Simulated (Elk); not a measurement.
**TlBr: equation of state with PBEsol**

TlBr:

```
Tl Br
1.0
     3.98000    0.00000    0.00000
     0.00000    3.98000    0.00000
     0.00000    0.00000    3.98000
Tl Br
1 1
Cartesian
  0.0000 0.0000 0.0000
  1.9900 1.9900 1.9900
```

```json
{"Program": "Elk 11.2.3 (patched build)", "Task": "equation of state", "Functional": "PBEsol", "Potentials or basis": "APW+lo converged", "rgkmax": "10", "k mesh": "7 × 7 × 7", "Occupations": "fermi-dirac, width 0.05 eV", "Spin": "no spin polarisation", "Muffin-tin radii": "Br 2.4, Tl 2.8 bohr", "gmaxvr": "20", "lmaxapw": "10", "lmaxo": "8", "nrmtscf": "1.5", "nxlo": "2", "lorbcnd": "yes", "nempty": "8", "epspot": "1e-06", "epsengy": "1e-05", "maxscl": "120", "tforce": "yes"}
```

The equilibrium volume is 29.99 Å³/atom and the bulk modulus is 27 GPa. The pressure derivative of the bulk modulus is 5.1.

Energy against volume, from the lowest point:
| volume (Å³/atom) | energy (meV/atom) |
| --- | --- |
| 29.631 | 0.16 |
| 30.262 | 0.00 |
| 30.892 | 1.95 |
| 31.522 | 5.72 |
| 32.153 | 11.13 |
| 32.783 | 17.96 |
| 33.414 | 26.03 |

All runs of the series together: 3.8 min on 2 threads of Arm Neoverse V2, on a shared host.

The run has no spin-orbit coupling, so splittings on Tl are missing.
